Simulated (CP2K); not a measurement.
The system is SiNi.

```
Ni Si
1.0
     2.94277    0.00000    0.00000
     0.00000    3.28033    0.00000
     0.00000    0.00000    4.67745
Ni Si
2 2
Cartesian
  1.4714 1.6402 1.6020
  0.0000 0.0000 3.0754
  1.4714 1.6402 3.9438
  0.0000 0.0000 0.7337
```

The cell is a database's computed one.

Program: CP2K 2026.2. Alike in all runs: task band structure; potentials or basis GTH_POTENTIALS Ni GTH-PBE-q18; POTENTIAL_UZH Si GTH-PBE-q4; TZVP-MOLOPT-SR-GTH, TZVP-MOLOPT-PBE-GTH basis; spin collinear, ferromagnetic start; cell as given; k mesh 9 × 8 × 6; smearing fermi-dirac 0.05 eV.

Problem. Order these runs on this cell by their pressure, lowest first.
A. level r2SCAN
B. level LDA
C. level rev-vdW-DF2; cutoff of the non-local correlation (Ry) 300
D. level RPBE
E. level vdW-DF2; cutoff of the non-local correlation (Ry) 300

Solution. B (-2.1 GPa), A (0.9 GPa), C (5.3 GPa), D (9.4 GPa), E (16.9 GPa).

Caveats: the potentials were made for another functional, which shifts forces and pressure; the basis of atomic orbitals isn't converged, which shifts pressures, moduli and gaps.

Wall time of the runs with 4 atoms in the input: LDA band structure, 90 s; rev-vdW-DF2 band structure, 97 s; RPBE band structure, 1.8 min; vdW-DF2 band structure, 1.9 min; r2SCAN band structure, 3.2 min. They ran on 2 MPI ranks of Arm Neoverse V2. This isn't a like-for-like benchmark. The hosts were shared, so the times are rough.
